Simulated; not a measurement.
# BaN2 (C2/c): reference runs

Reference runs on BaN2: the cell as given and a disturbed copy.

All numbers are computed with an electronic-structure code; they aren't measurements. Logs are shortened: lines on timing, memory, paths and dates and some standing lists are left out, and cuts for length are marked.

## (1) The structure

The structure is monoclinic, space group C2/c (No. 15). Conventional cell: a = 7.171 Å, b = 4.395 Å, c = 7.236 Å, α = 90.00°, β = 104.86°, γ = 90.00°. Ba (site symmetry 2) has 10 N at 2.71 to 3.08 Å as nearest neighbours. N (site symmetry 1) has 1 N at 1.14 Å as nearest neighbours.

## (2) Single point, PBE

input.yaml reads:

```yaml
crystal:
  lattice:
    - [3.5856, -2.1973, 0.0]
    - [3.5856, 2.1973, 0.0]
    - [-1.8562701881, 0.0, 6.9940582946]
  atoms:
    - { symbol: Ba, position: [0.1984, 0.8016, 0.75] }
    - { symbol: Ba, position: [0.8016, 0.1984, 0.25] }
    - { symbol: "N", position: [0.434, 0.148, 0.532] }
    - { symbol: "N", position: [0.852, 0.566, 0.968] }
    - { symbol: "N", position: [0.566, 0.852, 0.468] }
    - { symbol: "N", position: [0.148, 0.434, 0.032] }
hamiltonian:
  xc: pbe
  pseudopotentials: { kind: paw }
kpoints:
  mp_grid: { grid: [7, 7, 4] }
scf:
  occupations: { method: fermi_dirac, width: 0.05 }
output:
  forces: true
  stress: true
  eigenvalues: true
```

Potentials or basis: built-in PAW.

Launch:

```console
dft run input.yaml --threads 2 --pin off --max-ram 5120MiB --backend cpu --events-out ev --progress --plain --runs-dir out
```

Log:

```text
Warning: RAYON_NUM_THREADS=2 ignored (pool sized by the plan → 2); use --threads N
Engine: dft, aarch64-unknown-linux-gnu
Pseudopotentials: kind: paw
Pseudopotential: Ba, paw, valence charge 10, recommended cutoff 420 eV (normal), Ba.paw
Pseudopotential: N, paw, valence charge 5, recommended cutoff 420 eV (normal), N.paw
Functional definition: PBE
  parameter kappa = 0.804
  parameter beta = 0.06672455060314922
  exchange = pbe_x(kappa = kappa, mu = beta*pi^2/3)
  correlation = pbe_c(beta = beta)
Crystal: 6 atoms, lattice volume = 110.207 Å³
Basis set: ecut = 420 eV, 2149 PW (Γ), exchange–correlation on 60×60×100 points (8 copies of the dense FFT grid, shifted against one another)
Bands: 26, of which v1, the nominal top of the filled ones, is band 20 counted from 1 (19 counted from 0)
Symmetry: 4 space group operations
Space group: C2/c (ITA 15), of the structure as read, at distance tolerance 4.8e-5 Å
k-points: 60 of 196
Non-local potential: Ba, projectors of the file, l = 0: 3, l = 1: 2, l = 2: 2, l = 3: 2
Non-local potential: N, projectors of the file, l = 0: 2, l = 1: 2, l = 2: 1
PAW form: soft (Blöchl's): semilocal exchange-correlation on the pseudo side does not see the compensation charge
PAW one-centre angular grid: Ba, 194 points (default); XC on 64 Gauss nodes
PAW one-centre angular grid: N, 110 points (default); XC on 64 Gauss nodes
Initial density: superposition of atomic densities (neutral atoms: chi_scale 0, normalization atom), corrected by the library's trained network
Initial wavefunctions: pseudopotential atomic-orbital guess
Functional: x = pbe(κ = 0.804, μ = 0.2195149727645171), c = pbe(β = 0.06672455060314922)
SCF iter   1: F=—  HF=-13437.657507 eV  |F-HF|=—  |Δ(HF+E_count)|=         —  Δρ=5.77e-3  dr2=2.49e-2  ethr=1.77e-3  ⟨swp⟩=7.9  Hψ=9082  notcnv=0
preconditioner: auto → Kerker (q_TF=auto, 2.304 Å⁻¹)  [metal: Δε(μ)=0.026 eV  Ē_g=11.500 eV  σ=0.050 eV  W_gap=0.13  n_scr=28 (ndim 8)  ℏωp=20.0 eV  f_vac=0.000  D(μ)=2.68/eV (n_scr^D=20)]
SCF iter   2: F=—  HF=-13437.665043 eV  |F-HF|=—  |Δ(HF+E_count)|=   7.54e-3  Δρ=3.21e-3  dr2=1.04e-2  ethr=6.21e-5  ⟨swp⟩=1.1  Hψ=2053  notcnv=0
SCF iter   3: F=—  HF=-13437.666691 eV  |F-HF|=—  |Δ(HF+E_count)|=   1.65e-3  Δρ=7.10e-4  dr2=5.82e-4  ethr=2.59e-5  ⟨swp⟩=2.9  Hψ=2776  notcnv=0
SCF iter   4: F=—  HF=-13437.666865 eV  |F-HF|=—  |Δ(HF+E_count)|=   1.74e-4  Δρ=2.85e-4  dr2=8.07e-5  ethr=1.45e-6  ⟨swp⟩=2.2  Hψ=2282  notcnv=0
SCF iter   5: F=—  HF=-13437.666804 eV  |F-HF|=—  |Δ(HF+E_count)|=   6.11e-5  Δρ=7.61e-5  dr2=7.51e-6  ethr=2.02e-7  ⟨swp⟩=2.2  Hψ=2139  notcnv=0
SCF iter   6: F=—  HF=-13437.666807 eV  |F-HF|=—  |Δ(HF+E_count)|=   3.33e-6  Δρ=2.08e-5  dr2=5.79e-7  ethr=1.88e-8  ⟨swp⟩=2.1  Hψ=2526  notcnv=0
SCF iter   7: F=-13437.666807 eV  HF=-13437.666807 eV  |F-HF|=1.22e-8  |Δ(HF+E_count)|=   3.72e-7  Δρ=4.56e-6  dr2=2.92e-8  ethr=2.50e-10  ⟨swp⟩=6.8  Hψ=7714  notcnv=0
SCF 1 converged in 7 iterations: F = -13437.666807 eV  dr2 = 2.92e-8
SCF converged after 7 iterations
Free energy (F): -13437.666807 eV
Harris-Foulkes:  -13437.666807 eV  (|F-HF|=1.22e-8)
Internal energy: -13437.643847 eV  (E = F + TS)
E sigma→0 (E₀):  -13437.655327 eV
Entropy (-TS):   -0.022961 eV (-3.827 meV/atom)
Fermi energy:    9.905257 eV
--- Per-component energies (eV) ---
  E_band       = -107.172543
  E_kinetic    = 864.260773
  E_local      = -1559.761413  (includes V_loc(G=0)·N_el)
  E_nonlocal   = 303.722806
  E_hartree    = 505.030263
  E_xc         = -575.827264
  E_vxc        = -575.703337  (∫ρ·V_xc dr)
  E_paw        = -10962.219756  (= ΣΔE_a)
  E_vpaw       = -149.750705  (= ΣTr[D̂ρ^β])
  E_aug_tail   = 0.000368  (compensation charges beyond the density's cutoff)
  E_ewald      = -2012.849623
  E_smearing   = -0.022961  (= −TS)
  E_closure    = -0.000000  (closes the sum)
  Σ components = -13437.666807   (vs F -13437.666807, Δ=0.00e0)
--- Forces (eV/Å), atoms counted from 1 ---
  atom   1  Ba     0.00000000    -0.24911832     0.00000000
  atom   2  Ba     0.00000000     0.24911832     0.00000000
  atom   3  N      2.89046240     5.60022149     3.28123427
  atom   4  N     -2.89046240     5.60022149    -3.28123427
  atom   5  N     -2.89046240    -5.60022149    -3.28123427
  atom   6  N      2.89046240    -5.60022149     3.28123427
  max |Σ_I F_I| component: 8.88e-16 eV/Å
--- Stress (GPa, compression-positive) ---
        5.497329       0.000000       3.033689
        0.000000      15.314810       0.000000
        3.033691       0.000000       4.374146
  P = ⅓ Tr σ = 8.3954 GPa (83.954 kbar)
--- Band table (eV; the first three rows and the last of 60) ---
  k-point 0: bands = ["-18.3310", "-18.1689", "-13.9512", "-13.7784", "-3.9362", "-3.4063", "-3.3719", "-3.3482", "-3.3176", "-3.2699", "-0.4827", "-0.3276", "1.6768", "1.9093", "2.1742", "2.4505", "2.5166", "3.3594", "9.0758", "9.1538", "9.7528", "10.3143", "11.5985", "12.3946", "12.6314", "13.3500"]
  k-point 1: bands = ["-18.3082", "-18.1936", "-13.9248", "-13.8026", "-3.8573", "-3.4628", "-3.3909", "-3.3698", "-3.3174", "-3.2676", "-0.4491", "-0.3379", "1.7238", "1.9181", "1.9393", "2.3562", "2.8216", "3.3366", "9.2068", "9.2621", "9.6942", "10.0203", "11.6126", "11.9751", "12.5641", "13.0994"]
  k-point 2: bands = ["-18.2519", "-18.2519", "-13.8626", "-13.8626", "-3.6600", "-3.6600", "-3.3981", "-3.3981", "-3.2826", "-3.2826", "-0.3817", "-0.3817", "1.7703", "1.7703", "2.1055", "2.1055", "3.1761", "3.1761", "9.4667", "9.4667", "9.5985", "9.5985", "11.5687", "11.5687", "12.8509", "12.8509"]
  k-point 59: bands = ["-18.1453", "-18.1453", "-13.9188", "-13.9188", "-4.0249", "-4.0249", "-3.9282", "-3.9282", "-3.5286", "-3.5286", "-0.2662", "-0.2662", "2.1588", "2.1588", "2.2556", "2.2556", "3.3584", "3.3584", "8.8797", "8.8797", "10.5239", "10.5239", "13.0937", "13.0937", "13.8590", "13.8590"]
```

Run time: 4.4 s. Hardware: 2 threads of Arm Neoverse V2, shared host; peak memory 0.43 GiB.

Results:

* Free energy: -13437.6668 eV
* Pressure: 8.4 GPa
* Largest force: 7.105 eV/Å
* Band gap on the k mesh: none (metal or under the smearing width)

Forces in eV/Å, atoms in the order of the input:
```
Ba   0.000 -0.249  0.000
Ba   0.000  0.249  0.000
N    2.890  5.600  3.281
N   -2.890  5.600 -3.281
N   -2.890 -5.600 -3.281
N    2.890 -5.600  3.281
```

Stress tensor (GPa, compression positive):
```
 5.50  0.00  3.03
 0.00 15.31  0.00
 3.03  0.00  4.37
```

Levels at points of the mesh, in eV from the Fermi level:
| k point | band 18 | band 19 | band 20 | band 21 | band 22 | band 23 |
| --- | --- | --- | --- | --- | --- | --- |
| (0.00, 0.00, 0.00) | -6.55 | -0.83 | -0.75 | -0.15 | 0.41 | 1.69 |
| (0.00, 0.00, -0.50) | -6.73 | -0.44 | -0.44 | -0.31 | -0.31 | 1.66 |

Caveat: the pressure holds a Pulay correction of +0.3 GPa for the finite cutoff; forces of over 1 eV/Å show positions far from the minimum, so gaps and moduli don't describe the material at rest.

## (3) Single point, PBE (atoms moved at random, drawn with an rms of 0.05 Å)

input.yaml reads:

```yaml
crystal:
  lattice:
    - [3.5856, -2.1973, 0.0]
    - [3.5856, 2.1973, 0.0]
    - [-1.8562701881, 0.0, 6.9940582946]
  atoms:
    - { symbol: Ba, position: [0.196883, 0.792424, 0.755242] }
    - { symbol: Ba, position: [0.795391, 0.204304, 0.249357] }
    - { symbol: "N", position: [0.435546, 0.158195, 0.533432] }
    - { symbol: "N", position: [0.849952, 0.570111, 0.97025] }
    - { symbol: "N", position: [0.565307, 0.848052, 0.46521] }
    - { symbol: "N", position: [0.144331, 0.44988, 0.036163] }
hamiltonian:
  xc: pbe
  pseudopotentials: { kind: paw }
kpoints:
  mp_grid: { grid: [7, 7, 4] }
scf:
  occupations: { method: fermi_dirac, width: 0.05 }
output:
  forces: true
  stress: true
  eigenvalues: true
```

Potentials or basis: built-in PAW.

Launch:

```console
dft run input.yaml --threads 2 --pin off --max-ram 5120MiB --backend cpu --events-out ev --progress --plain --runs-dir out
```

Log:

```text
Warning: RAYON_NUM_THREADS=2 ignored (pool sized by the plan → 2); use --threads N
[... 9 set-up lines as earlier in the session ...]
Crystal: 6 atoms, lattice volume = 110.207 Å³
Basis set: ecut = 420 eV, 2149 PW (Γ), exchange–correlation on 60×60×100 points (8 copies of the dense FFT grid, shifted against one another)
Bands: 26, of which v1, the nominal top of the filled ones, is band 20 counted from 1 (19 counted from 0)
Symmetry: 1 space group operations
Space group: P1 (ITA 1), of the structure as read, at distance tolerance 4.8e-5 Å
k-points: 99 of 196 (time reversal used)
[... 8 set-up lines as earlier in the session ...]
SCF iter   1: F=—  HF=-13437.876138 eV  |F-HF|=—  |Δ(HF+E_count)|=         —  Δρ=6.44e-3  dr2=3.48e-2  ethr=1.77e-3  ⟨swp⟩=8.0  Hψ=15072  notcnv=0
preconditioner: auto → Kerker (q_TF=auto, 2.304 Å⁻¹)  [metal: Δε(μ)=0.001 eV  Ē_g=11.407 eV  σ=0.050 eV  W_gap=0.00  n_scr=28 (ndim 8)  ℏωp=20.0 eV  f_vac=0.000  D(μ)=2.71/eV (n_scr^D=20)]
SCF iter   2: F=—  HF=-13437.880546 eV  |F-HF|=—  |Δ(HF+E_count)|=   4.41e-3  Δρ=3.47e-3  dr2=1.31e-2  ethr=8.70e-5  ⟨swp⟩=1.1  Hψ=3386  notcnv=0
SCF iter   3: F=—  HF=-13437.881229 eV  |F-HF|=—  |Δ(HF+E_count)|=   6.83e-4  Δρ=7.66e-4  dr2=8.00e-4  ethr=3.28e-5  ⟨swp⟩=2.7  Hψ=4557  notcnv=0
SCF iter   4: F=—  HF=-13437.881402 eV  |F-HF|=—  |Δ(HF+E_count)|=   1.73e-4  Δρ=2.56e-4  dr2=8.50e-5  ethr=2.00e-6  ⟨swp⟩=3.0  Hψ=4214  notcnv=0
SCF iter   5: F=—  HF=-13437.881391 eV  |F-HF|=—  |Δ(HF+E_count)|=   1.12e-5  Δρ=6.79e-5  dr2=7.56e-6  ethr=2.13e-7  ⟨swp⟩=2.9  Hψ=4416  notcnv=0
SCF iter   6: F=—  HF=-13437.881394 eV  |F-HF|=—  |Δ(HF+E_count)|=   3.52e-6  Δρ=2.14e-5  dr2=7.42e-7  ethr=1.89e-8  ⟨swp⟩=2.9  Hψ=4465  notcnv=0
SCF iter   7: F=-13437.881395 eV  HF=-13437.881395 eV  |F-HF|=5.60e-10  |Δ(HF+E_count)|=   4.11e-7  Δρ=5.45e-6  dr2=5.46e-8  ethr=2.50e-10  ⟨swp⟩=7.1  Hψ=12783  notcnv=0
SCF 1 converged in 7 iterations: F = -13437.881395 eV  dr2 = 5.46e-8
SCF converged after 7 iterations
Free energy (F): -13437.881395 eV
Harris-Foulkes:  -13437.881395 eV  (|F-HF|=5.60e-10)
Internal energy: -13437.857963 eV  (E = F + TS)
E sigma→0 (E₀):  -13437.869679 eV
Entropy (-TS):   -0.023432 eV (-3.905 meV/atom)
Fermi energy:    9.774308 eV
--- Per-component energies (eV) ---
  E_band       = -103.873311
  E_kinetic    = 861.904086
  E_local      = -1541.303856  (includes V_loc(G=0)·N_el)
  E_nonlocal   = 302.731607
  E_hartree    = 498.621520
  E_xc         = -575.695292
  E_vxc        = -575.521521  (∫ρ·V_xc dr)
  E_paw        = -10961.519286  (= ΣΔE_a)
  E_vpaw       = -148.924422  (= ΣTr[D̂ρ^β])
  E_aug_tail   = 0.000372  (compensation charges beyond the density's cutoff)
  E_ewald      = -2022.597115
  E_smearing   = -0.023432  (= −TS)
  E_closure    = 0.000000  (closes the sum)
  Σ components = -13437.881395   (vs F -13437.881395, Δ=0.00e0)
--- Forces (eV/Å), atoms counted from 1 ---
  atom   1  Ba     0.31642503    -0.04746081    -0.35442196
  atom   2  Ba     0.06122274     0.13124495     0.28248088
  atom   3  N      0.73239034     1.55998950     1.43039992
  atom   4  N     -3.29168386     5.75442836    -3.47929574
  atom   5  N     -0.89155808    -1.55900079    -1.32574077
  atom   6  N      3.07319038    -5.83921408     3.44657218
  max |Σ_I F_I| component: 1.34e-5 eV/Å
--- Stress (GPa, compression-positive) ---
        4.529148      -2.519610       2.371159
       -2.519609      10.358343      -2.526124
        2.371162      -2.526124       3.721491
  P = ⅓ Tr σ = 6.2030 GPa (62.030 kbar)
--- Band table (eV; the first three rows and the last of 99) ---
  k-point 0: bands = ["-18.3259", "-18.1617", "-14.0845", "-12.7824", "-3.9110", "-3.4082", "-3.3981", "-3.3624", "-3.3193", "-3.2623", "-0.5541", "-0.3927", "1.7246", "1.8683", "2.5221", "2.6966", "2.9358", "3.4739", "8.9661", "9.0278", "9.5597", "10.1990", "11.6683", "12.3957", "12.6872", "13.3067"]
  k-point 1: bands = ["-18.3054", "-18.1839", "-14.0805", "-12.7843", "-3.8387", "-3.4564", "-3.4103", "-3.3810", "-3.3227", "-3.2666", "-0.5311", "-0.3950", "1.6938", "1.8847", "2.3275", "2.8256", "3.0268", "3.4753", "9.0820", "9.1410", "9.5051", "9.9262", "11.6388", "12.0247", "12.5646", "13.0661"]
  k-point 2: bands = ["-18.2711", "-18.2199", "-14.0765", "-12.7863", "-3.6959", "-3.5997", "-3.4187", "-3.3948", "-3.3047", "-3.2765", "-0.5038", "-0.4011", "1.6410", "1.9444", "2.2223", "2.7587", "3.2586", "3.4210", "9.2973", "9.3230", "9.4241", "9.5599", "11.5579", "11.6276", "12.8037", "12.8824"]
  k-point 98: bands = ["-18.1858", "-18.1307", "-14.1164", "-12.8298", "-4.4115", "-3.9214", "-3.8673", "-3.6311", "-3.5481", "-3.4561", "-0.3652", "-0.0948", "1.9365", "2.0097", "2.7420", "2.8410", "3.2491", "3.7230", "8.5223", "9.7994", "10.3998", "11.0355", "11.9620", "12.7894", "13.6314", "14.0977"]
```

Run time: 12 s. Hardware: 2 threads of Arm Neoverse V2, shared host; peak memory 0.48 GiB.

What came out:

```
Free energy            : -13437.8814 eV
Pressure               : 6.2 GPa
Largest force          : 7.487 eV/Å
Band gap on the k mesh : none (metal or under the smearing width)
```

Forces in eV/Å, atoms in the order of the input:
```
Ba   0.316 -0.047 -0.354
Ba   0.061  0.131  0.282
N    0.732  1.560  1.430
N   -3.292  5.754 -3.479
N   -0.892 -1.559 -1.326
N    3.073 -5.839  3.447
```

Levels at points of the mesh, in eV from the Fermi level:
```tsv
k point	band 16	band 17	band 18	band 19	band 20	band 21	band 22	band 23	band 24	band 25
(0.00, 0.00, 0.00)	-7.08	-6.84	-6.30	-0.81	-0.75	-0.21	0.42	1.89	2.62	2.91
(0.00, 0.00, -0.50)	-7.02	-6.52	-6.35	-0.48	-0.45	-0.35	-0.21	1.78	1.85	3.03
```

Caveat: the pressure holds a Pulay correction of +0.3 GPa for the finite cutoff.
